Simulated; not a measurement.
## ZnS with Te replacing S — gradients around a point defect

Defect: Te replacing S, neutral cell, 32 atoms; a supercell of ZnS (wurtzite type, P6_3mc) built from a COD entry, with all atoms left at the host's positions.

Space group P3m1 (No. 156); a = 7.6220, c = 12.4680 Å, γ = 120.00°.

```csv
site,Wyckoff,site symmetry,x,y,z
Zn1,1a,3m.,0.0000,0.0000,0.0000
Zn2,1a,3m.,0.0000,0.0000,0.5000
Zn3,3d,.m.,0.0000,0.5000,0.0000
Zn4,3d,.m.,0.0000,0.5000,0.5000
Zn9,3d,.m.,0.1667,0.8333,0.2500
Zn10,3d,.m.,0.1667,0.8333,0.7500
Zn15,1c,3m.,0.6667,0.3333,0.2500
Zn16,1c,3m.,0.6667,0.3333,0.7500
Te,1a,3m.,0.0000,0.0000,0.1925
S18,1a,3m.,0.0000,0.0000,0.6925
S19,3d,.m.,0.0000,0.5000,0.1925
S20,3d,.m.,0.0000,0.5000,0.6925
S25,3d,.m.,0.1667,0.8333,0.4425
S26,3d,.m.,0.1667,0.8333,0.9425
S31,1c,3m.,0.6667,0.3333,0.4425
S32,1c,3m.,0.6667,0.3333,0.9425
```

One atom of each set is listed.

Computed with an electronic-structure code: DFT, PBE, plane waves and PAW, scalar-relativistic, 420 eV cutoff, Γ-centred 3×3×2 k-points, Fermi–Dirac smearing 0.01 eV.

Conventions: |V_zz| ≥ |V_yy| ≥ |V_xx|, η = (V_xx − V_yy)/V_zz, C_Q = eQV_zz/h.

Moments used: Q(67Zn) = 122.0 mb; Q(33S) = -69.40 mb. A dash for C_Q marks nuclei without such a moment.

The last gradient column comes from a run on the pure host: its own cell of 4 atoms at the same lattice, PBE, 10×10×6 k-points, atoms as given. Small differences can come from the two k-meshes. The host run has forces up to 0.3 eV/Å, so its positions are off equilibrium and its gradients hang on them.

Problem. List the sites by distance from the defect with their parameters.

Solution. The run is not spin-polarised.

```tsv
site	atoms alike	distance (Å)	to the next image (Å)	V_zz (10²¹ V/m²)	η	C_Q (MHz)	V_zz (η) in the pure host
Te	1	0.00	7.62	1.20	0.00	–	S -0.62 (0.00)
Zn9	3	2.31	5.87	-3.46	0.80	-10.2	1.82 (0.00)
Zn1	1	2.40	7.99	-1.11	0.00	-3.26	1.82 (0.00)
S19	3	3.81	3.81	0.72	0.32	-1.21	-0.62 (0.00)
S25	3	3.82	6.60	-0.83	0.15	1.39	-0.62 (0.00)
S26	3	3.82	6.60	-0.86	0.23	1.45	-0.62 (0.00)
Zn2	1	3.83	8.53	1.83	0.00	5.39	1.82 (0.00)
Zn15	1	4.46	4.46	1.78	0.00	5.24	1.82 (0.00)
Zn3	3	4.50	4.50	1.86	0.01	5.47	1.82 (0.00)
Zn16	1	7.06	7.06	1.88	0.00	5.55	1.82 (0.00)
S20	3	7.31	7.31	-0.58	0.01	0.974	-0.62 (0.00)
```

The nearest sites are listed, then the nearest (where missing) and the farthest of each element: 11 of 16 sites, with |V_zz| up to 1.81 on the others.

Against the pure host, among the host's own atoms, the gradient tensor moves most on Zn1 at 2.40 Å, by 2.92 along its most changed direction (V_zz from 1.82 to -1.11); on S20, the farthest listed (7.31 Å), it moves by 0.05. On Zn9 and S19 the largest value lies along another axis than in the host, so the two V_zz can't be compared directly. On Zn1 the defect's part outweighs the host's, and V_zz turns sign along the same axis.

The impurity has 4 Zn at 2.31–2.40 Å.

The defect repeats with the cell of 32 atoms, so it feels its images. S19, Zn15, Zn3, Zn16 and S20 lie about as near to a second image as to the first, so V_zz and η there (zeros too) aren't those beside a lone defect. Without spin–orbit coupling the gradients at and beside Te can be off by some per cent, at some sites by more. The neighbours have not yet relaxed around the defect (largest force 2.8 eV/Å), and relaxing can change the values around it severalfold.

Run times: of two timed runs behind this (inputs of 4 to 32 atoms), the shorter took 22 s of wall time and the longer 2.5 min, on one thread of Arm Neoverse N1 or Arm Neoverse V1. Launch command: `dft run input.yaml --threads 1 --pin off --max-ram 3072MiB --backend cpu --events-out ev --progress --plain --runs-dir out`. The machines were shared, and the program was a development build.
